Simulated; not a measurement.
**AlCu: moving Cu off its site**

AlCu, Pm-3m, a = 2.998 Å (as given, not relaxed at this level: -4.8 GPa). The structure is a Materials Project entry; whether it is the stable form wasn't checked. The program: PBEsol, PAW, 420 eV, Γ-centred 16×16×16 mesh on 2 atoms, Gaussian smearing 0.15 eV; no spin polarisation.

```
Al Cu
1.0
     2.99751    0.00000    0.00000
     0.00000    2.99751    0.00000
     0.00000    0.00000    2.99751
Al Cu
1 1
Direct
  0.00000 0.00000 0.00000
  0.50000 0.50000 0.50000
```

Atom 2 (Cu) moves by x along the unit vector (0.000, 0.000, 1.000), with its periodic images; all else is held. y is the free energy of the cell over the start, F the force along the path summed over the moved atoms. Symmetry makes y even in x.

| x (Å) | y (meV) | F (eV/Å) |
| --- | --- | --- |
| -0.5000 | 460.8 | 1.82 |
| -0.2500 | 115.5 | 0.93 |
| 0.0000 | 0.0 | 0.00 |
| 0.0625 | 7.2 | -0.23 |
| 0.1250 | 28.8 | -0.46 |
| 0.1875 | 64.9 | -0.69 |
| 0.3125 | 180.5 | -1.16 |
| 0.3750 | ? | ? |
| 0.4375 | 353.5 | -1.61 |

Task: Fit y = c2 x² + c4 x⁴ to the energies of the other rows, give the force constant, and predict energy and force of the missing row.

Result: Least squares on the rows shown. y = 1851.4 x² − 30.596 x⁴. The force constant is 2 c2 = 3.70 eV/Å², for the cell as given, at -4.8 GPa (for all images moving together, not for a lone atom). With two atoms in a cubic cell this is the optical mode at Γ (in a metal it hangs on mesh and smearing): ω = 521.5 √(2 c2/μ) = 231 cm⁻¹ for μ = 18.94 u. The force −dy/dx at the missing row is -1.38 eV/Å (computed -1.38). At x = 0.3750 the fit asked for gives 259.7 meV. The run gave 260.0 meV, so the fit is 0.3 meV too low, a small miss on the scale of the series.

The Cu atom sits in a single, almost parabolic well: the energy rises steadily on both sides, with no sign of off-centring along this path. Because all Cu atoms move together, the Cu–Cu distances stay fixed, and the restoring force comes from the Cu sublattice shifting against Al, with the conduction electrons screening the displacement. Along a cube axis Cu heads for the open centre of a square Al face, so four Al neighbours approach while four recede. Their odd contributions cancel, and the short-range repulsion grows only gently, which probably explains the weak anharmonicity.

The negative quartic coefficient is best read as an average over the fitted range, not as the fourth derivative at the site. The small miss at the omitted point suggests a higher even term. Since the cell is stretched, relaxing it would probably shorten the Al–Cu contacts and stiffen the mode. Cubic symmetry makes the harmonic constant the same in every direction, but the quartic term may differ markedly along the body diagonal, where Cu runs straight at an Al atom.

Timing: 9 of the runs behind this (PBEsol single point; inputs of 2 atoms) took 7.9 to 38 s of wall time each (median 28 s), on one thread of AMD EPYC 7R43 (Zen 3) or Intel Xeon at 2.5 GHz (Skylake/Cascade Lake). Launch command: `dft run input.yaml --threads 1 --pin off --max-ram 2560MiB --backend cpu --events-out ev --progress --plain --runs-dir out`. The hosts were shared, so the times are rough. The program was a development build.
